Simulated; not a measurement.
Runs of the program on EuZn2P2. It takes space group P-3m1 (No. 164, trigonal). The conventional cell has a = 4.064 Å, b = 4.064 Å, c = 6.911 Å, α = 90.00°, β = 90.00°, γ = 120.00°. Eu (site symmetry -3m) is surrounded by 6 P at 3.00 Å. Zn (site symmetry 3m) has 4 P at 2.44 to 2.51 Å as nearest neighbours. P (site symmetry 3m) is surrounded by 4 Zn at 2.44 to 2.51 Å. The cell is a database's computed one.

| task | level | cell | smearing | points for each segment of the path | gap on the mesh (eV) | pressure (GPa) | moment (μB) | relaxed volume (Å³/atom) | largest force (eV/Å) |
| --- | --- | --- | --- | --- | --- | --- | --- | --- | --- |
| band structure | LDA | as given | fermi-dirac 0.05 eV | 14 | none | -5.6 | 6.98 | - | 0.06 |
| single point | PBE | as given | gaussian 0.011 eV | - | none | (b) | 7.00 | - | (c) |
| relaxation of cell and atoms | RPBE | relaxed | fermi-dirac 0.05 eV | - | - | 0.0 | 6.99 | 20.62 | - |
| relaxation of cell and atoms | BLYP+D3(BJ) | relaxed | fermi-dirac 0.05 eV | - | - | 0.0 | 6.99 | (a) | 0.01 |
| relaxation of cell and atoms | revPBE | relaxed | fermi-dirac 0.05 eV | - | none | 0.0 | 6.99 | 20.41 | - |

Alike in all rows: potentials or basis built-in PAW; spin collinear, ferromagnetic start; k mesh 8 × 8 × 4; cutoff (eV) 420.

Question: Estimate the missing entries.

Answer: (a) 19.03; (b) 0.5; (c) 0.20.

Caveats: spin-orbit coupling is left out, which moves the levels of the heavy elements; a cell with one magnetic atom can't hold antiferromagnetic order, which such compounds often take; without U or exact exchange the f levels are misplaced, which can close gaps and shift moments and volumes; the PAW data sets come from PBE, with cores solved anew for the run's functional, which leaves a small shift of forces and pressure (some runs); the plane-wave basis is chosen anew once the cell has moved, so the energies of steps on either side of that aren't comparable (some runs).

A k mesh can miss the band edges, and the runs leave out spin-orbit coupling on Eu.

A gap of «none» marks a metal or a gap under the smearing width.

Wall-clock times with 5 atoms in the input: PBE single point, 29 s; LDA band structure, 54 s; BLYP+D3(BJ) cell relaxation, 90 s; RPBE cell relaxation, 96 s; revPBE cell relaxation, 1.7 min. They ran on 2 threads of Intel Xeon at 2.5 GHz (Skylake/Cascade Lake). Launch command: `dft run input.yaml --threads 2 --pin off --max-ram 5632MiB --backend cpu --events-out ev --progress --plain --runs-dir out`. This isn't a like-for-like benchmark. The hosts were shared with other jobs. The program was a development build.
